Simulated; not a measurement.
The system is Li2FeS2.

```xyz
5
Lattice="3.8056 0.0000 0.0000 -1.9028 3.2957 0.0000 0.0000 0.0000 6.0849" Properties=species:S:1:pos:R:3 pbc="T T T"
Fe    0.0000    0.0000    0.0000
S     1.9028    1.0986    1.3635
S     0.0000    2.1972    4.7215
Li    1.9028    1.0986    3.8994
Li    0.0000    2.1972    2.1855
```

The cell comes from a database or a generator and needn't be the stable form of this composition.

```yaml
Program: an electronic-structure code
Task: relaxation of cell and atoms
Functional: PBEsol
Potentials_or_basis: built-in PAW
Cutoff: "420 eV (not typed: the program's choice for these potentials)"
k_mesh: 8 × 8 × 5
Occupations: fermi-dirac, width 0.05 eV
Spin: collinear spin, ferromagnetic start
Starting_moments: "[3.0, 0.0, 0.0, 0.0, 0.0] μB"
```

At the start: volume 15.26 Å³/atom.

Q: Where does the relaxation end?

A: It ends after 5 steps and the volume is 14.57 Å³/atom (-4.5 %); space group P-3m1 (No. 164, to 0.05 Å); moment 4.00 μB per cell.

Step by step:
```
step  energy change (eV)  largest force (eV/Å)  volume (Å³)
   1              0.0000                0.1854        76.32
   2             -0.0332                0.0421        73.84
   3             -0.0369                0.0516        72.58
   4             -0.0375                0.0030        72.85
   5             -0.0370                0.0030        72.85
```

Final structure:
```
Fe S Li
1.0
     3.73316    0.00000    0.00000
    -1.86658    3.23301    0.00000
     0.00000    0.00000    6.03567
Fe S Li
1 2 2
Direct
  0.00000 0.00000 0.00000
  0.66667 0.33333 0.22198
  0.33333 0.66667 0.77802
  0.66667 0.33333 0.63718
  0.33333 0.66667 0.36282
```

Caveat: the plane-wave basis is chosen anew once the cell has moved, so the energies of steps on either side of that aren't comparable; a cell with one magnetic atom can't hold antiferromagnetic order, which such compounds often take; the PAW data sets come from PBE, with cores solved anew for the run's functional, which leaves a small shift of forces and pressure.

Run time: the PBEsol cell relaxation behind this (5 atoms in its input) needed 29 s (wall time) on 2 threads of Arm Neoverse V2, with a peak memory of 0.45 GiB. Launch command: `dft run input.yaml --threads 2 --pin off --max-ram 5632MiB --backend cpu --events-out ev --progress --plain --runs-dir out`. The host was shared, and the program was a development build.
